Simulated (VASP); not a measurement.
Here is a VASP 6.6.1 calculation.

File INCAR:

```
  PREC = Accurate
  ENCUT = 520
  EDIFF = 1E-6
  ISMEAR = -1
  SIGMA = 0.04
  LREAL = F
  LASPH = T
  NELM = 100
  ALGO = Normal
  ISIF = 2
  LWAVE = F
  LCHARG = F
  GGA = PE
  NBANDS = 12
```

Contents of KPOINTS:

```
regular mesh
0
Gamma
  4 4 4
```

POSCAR

```
CsH
1.0
    3.8184085400      0.0000000000      0.0000000000
    0.0000000000      3.8184085400      0.0000000000
    0.0000000000      0.0000000000      3.8184085400
Cs H
1 1
Direct
    0.0000000000      0.0000000000      0.0000000000
    0.5000000000      0.5000000000      0.5000000000
```

Potentials or basis: VASP PAW PBE potentials, release 64 (Cs_sv, H).

Launch:

```sh
$ cat potpaw_PBE.64/Cs_sv/POTCAR potpaw_PBE.64/H/POTCAR > POTCAR
$ mpirun -np 1 vasp_std > vasp.out
```

(1) Estimate the pressure.

(2) What does it give for the band gap on the k mesh?

Answers

(1) 0.4 GPa.

(2) 2.63 eV, indirect (least direct gap 2.72 eV).

Caveat: spin-orbit coupling is left out, which moves the levels of the heavy elements.

The PBE single point behind this (2 atoms in its input) took 6.2 s on one MPI rank of Intel Xeon Platinum 8488C (Sapphire Rapids). The host was shared with other jobs.
